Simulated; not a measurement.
Calculated field gradients at the nuclei for MoS2

The cell is an entry of the Crystallography Open Database (COD), its atoms then relaxed with PBE in this cell.

```
Mo S
1.0
     1.58150    0.91308    6.12333
    -1.58150    0.91308    6.12333
     0.00000   -1.82616    6.12333
Mo S
1 2
Direct
  0.99999 0.99999 0.99999
  0.24830 0.24830 0.24830
  0.41841 0.41841 0.41841
```

Atoms are numbered from 1 in the order listed; like atoms form one site, named after its first atom.

The numbers come from a DFT calculation (r2SCAN, plane waves and PAW, scalar-relativistic, collinear spin, 500 eV cutoff, Γ-centred 16×16×16 k-points, Fermi–Dirac smearing 0.02 eV). Start moments as typed (μB): 2 on each Mo, none on the rest.

C_Q = eQV_zz/h, which is 24.18 MHz for Q = 1 b and V_zz = 10²¹ V/m²; η = (V_xx − V_yy)/V_zz. ν_Q = 3|C_Q|/[2I(2I − 1)].

97Mo: I = 5/2, Q = 255.0 mb; S-33: I = 3/2, Q = -69.40 mb. Q values from Pyykkö, Mol. Phys. 116, 1328 (2018).

(1) Give the quadrupolar parameters of the distinct sites.

Results:

(1) 

```csv
site,atoms (order as listed),first shell,C_Q (MHz),η,ν_Q (MHz)
Mo,1,6 S at 2.40 Å,-46.2,0.00,6.94
S2,2,3 Mo at 2.40 Å,9.10,0.00,4.55
S3,3,3 Mo at 2.40 Å,8.78,0.00,4.39
```

An axis of threefold or higher order runs through Mo, S2 and S3, so V_zz lies along it and η is zero.

The program didn't check the stability of this electronic state in full, so a lower one may lie near. Without spin–orbit coupling (the program notes it for Mo) the gradients can shift by some per cent, and by up to a factor of two, as the program warns. The start moments die out, and the run ends without spin.

Run time: the run behind this (3 atoms in its input) took 4.4 min of wall time on one thread of Intel Xeon Platinum 8488C (Sapphire Rapids), with a peak memory of 1.3 GiB. Launch command: `dft run input.yaml --threads 1 --pin off --max-ram 3072MiB --backend cpu --events-out ev --progress --plain --runs-dir out`. The host was shared with other jobs. The program was a development build.
